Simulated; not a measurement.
Input and command of a calculation (plane waves; scalar-relativistic PAW potentials unless the input names others):

```yaml
crystal:
  lattice:
    - [0.0, 3.2837839891, 3.2837839891]
    - [3.2837839891, 0.0, 3.2837839891]
    - [3.2837839891, 3.2837839891, 0.0]
  atoms:
    - { symbol: K, position: [0.0, 0.0, 0.0] }
    - { symbol: B, position: [0.5, 0.5, 0.5] }
    - { symbol: H, position: [0.6078426209, 0.6078426209, 0.6078426209] }
    - { symbol: H, position: [0.1764721373, 0.6078426209, 0.6078426209] }
    - { symbol: H, position: [0.6078426209, 0.6078426209, 0.1764721373] }
    - { symbol: H, position: [0.6078426209, 0.1764721373, 0.6078426209] }
basis:
  ecutwfc: 420
kpoints:
  mp_grid: { grid: [6, 6, 6] }
hamiltonian:
  xc: pbe
  dispersion: d3bj
  pseudopotentials: { kind: paw_fr }
scf:
  occupations: { method: gaussian, width: 0.02 }
output:
  forces: true
  eigenvalues: true
  stress: true
magnetization:
  noncollinear: true
  spin_orbit: true
```

```bash
dft run input.yaml --threads 1 --pin off --max-ram 2560MiB --backend cpu --events-out ev --progress --plain --runs-dir out
```

Abridged log:
```
Basis set: ecut = 420 eV, 1411 PW (Γ), exchange–correlation on 64×64×64 points (8 copies of the dense FFT grid, shifted against one another)
Bands: 28, of which v1, the nominal top of the filled ones, is band 16 counted from 1 (15 counted from 0)
Symmetry: 24 space group operations + 24 with time reversal
k-points: 16 of 216 (time reversal used)
SCF iter   1: F=—  HF=-1762.219198 eV  |F-HF|=—  |Δ(HF+E_count)|=         —  Δρ=7.93e-2  dr2=6.00e0  dr2_m=0.00e0 (ungated) ethr=3.10e-3  |M|=0.00e0 ∫|m|=0.00e0 μB  |m|>n=0.0e0 m-floor=0.0e0 τ_xc=0.0e0  β_m=0.30  ⟨swp⟩=8.1  Hψ=2711  notcnv=0  defer=10
SCF iter   2: F=—  HF=-1760.538132 eV  |F-HF|=—  |Δ(HF+E_count)|=    1.68e0  Δρ=4.53e-2  dr2=1.38e0  dr2_m=0.00e0 (ungated) ethr=3.10e-3  |M|=0.00e0 ∫|m|=0.00e0 μB  |m|>n=0.0e0 m-floor=0.0e0 τ_xc=0.0e0  β_m=0.42  ⟨swp⟩=3.0  Hψ=868  notcnv=0  defer=108
SCF iter   3: F=—  HF=-1760.098840 eV  |F-HF|=—  |Δ(HF+E_count)|=   4.39e-1  Δρ=1.16e-2  dr2=7.09e-2  dr2_m=0.00e0 (ungated) ethr=3.10e-3  |M|=0.00e0 ∫|m|=0.00e0 μB  |m|>n=0.0e0 m-floor=0.0e0 τ_xc=0.0e0  β_m=0.52  ⟨swp⟩=2.4  Hψ=796  notcnv=0  defer=108
SCF iter   4: F=—  HF=-1760.086313 eV  |F-HF|=—  |Δ(HF+E_count)|=   1.25e-2  Δρ=1.29e-3  dr2=7.80e-4  dr2_m=0.00e0 (ungated) ethr=4.43e-4  |M|=0.00e0 ∫|m|=0.00e0 μB  |m|>n=0.0e0 m-floor=0.0e0 τ_xc=0.0e0  β_m=0.71  ⟨swp⟩=2.0  Hψ=528  notcnv=0  defer=108
SCF iter   5: F=—  HF=-1760.087023 eV  |F-HF|=—  |Δ(HF+E_count)|=   7.09e-4  Δρ=2.91e-4  dr2=3.89e-5  dr2_m=0.00e0 (ungated) ethr=4.87e-6  |M|=0.00e0 ∫|m|=0.00e0 μB  |m|>n=0.0e0 m-floor=0.0e0 τ_xc=0.0e0  β_m=0.73  ⟨swp⟩=2.1  Hψ=560  notcnv=0  defer=108
SCF iter   6: F=—  HF=-1760.087014 eV  |F-HF|=—  |Δ(HF+E_count)|=   8.42e-6  Δρ=3.82e-5  dr2=6.37e-7  dr2_m=0.00e0 (ungated) ethr=2.43e-7  |M|=0.00e0 ∫|m|=0.00e0 μB  |m|>n=0.0e0 m-floor=0.0e0 τ_xc=0.0e0  β_m=0.70  ⟨swp⟩=2.9  Hψ=678  notcnv=0  defer=108
SCF iter   7: F=-1760.087014 eV  HF=-1760.087014 eV  |F-HF|=1.40e-8  |Δ(HF+E_count)|=   1.64e-9  Δρ=1.00e-5  dr2=2.67e-8  dr2_m=0.00e0 (ungated) ethr=6.25e-10  |M|=0.00e0 ∫|m|=0.00e0 μB  |m|>n=0.0e0 m-floor=0.0e0 τ_xc=0.0e0  ⟨swp⟩=11.4  Hψ=2782  notcnv=0
SCF 1 converged in 7 iterations: F = -1760.087014 eV  dr2 = 2.67e-8
SCF converged after 7 iterations
Magnetization: |M| = 0.0000 μB, M = (+0.0000, +0.0000, +0.0000) μB
Absolute magnetization: 0.0000 μB (∫|m|)
  site 0: m = (+0.0000, +0.0000, +0.0000) μB, |m| = 0.0000 μB  (R = 1.14 Å)
  site 1: m = (+0.0000, +0.0000, +0.0000) μB, |m| = 0.0000 μB  (R = 0.51 Å)
  site 2: m = (+0.0000, +0.0000, +0.0000) μB, |m| = 0.0000 μB  (R = 0.51 Å)
  site 3: m = (+0.0000, +0.0000, +0.0000) μB, |m| = 0.0000 μB  (R = 0.51 Å)
  site 4: m = (+0.0000, +0.0000, +0.0000) μB, |m| = 0.0000 μB  (R = 0.51 Å)
  site 5: m = (+0.0000, +0.0000, +0.0000) μB, |m| = 0.0000 μB  (R = 0.51 Å)
Free energy (F): -1760.087014 eV
Harris-Foulkes:  -1760.087014 eV  (|F-HF|=1.40e-8)
Internal energy: -1760.087014 eV  (E = F + TS)
E sigma→0 (E₀):  -1760.087014 eV
Fermi energy:    2.151659 eV
  E_disp       = -0.517818  (pairwise vdW)
--- Forces (eV/Å), atoms counted from 1 ---
  atom   1  K      0.00000000     0.00000000     0.00000000
  atom   2  B      0.00000000     0.00000000     0.00000000
  atom   3  H      0.00154310     0.00154310     0.00154310
  atom   4  H      0.00154310    -0.00154310    -0.00154310
  atom   5  H     -0.00154310    -0.00154310     0.00154310
  atom   6  H     -0.00154310     0.00154310    -0.00154310
--- Stress (GPa, compression-positive) ---
       -0.001292       0.000000       0.000000
        0.000000      -0.001292       0.000000
        0.000000       0.000000      -0.001292
  P = ⅓ Tr σ = -0.0013 GPa (-0.013 kbar)
```

Apart from outputs, empty bands and the relaxation, which only the reference makes, the input differs from a reference run on usual settings in hamiltonian.pseudopotentials: not typed → {"kind": "paw_fr"}; magnetization: not typed → {"noncollinear": true, "spin_orbit": true}. The reference, at the same geometry, ended its own course with pressure 0.00 GPa, largest force 0.003 eV/Å, gap on the mesh 6.12 eV. This run converged in 7 SCF iterations with a total energy on another zero (with these potentials totals step by a constant when spin–orbit coupling is switched, so their difference is no spin–orbit energy), pressure 0.00 GPa, largest force 0.003 eV/Å, gap on the mesh 6.12 eV.

Time: 3.5 s on 1 thread of Intel(R) Xeon(R) 6975P-C (Granite Rapids), with other jobs on the host, peak memory 0.46 GiB.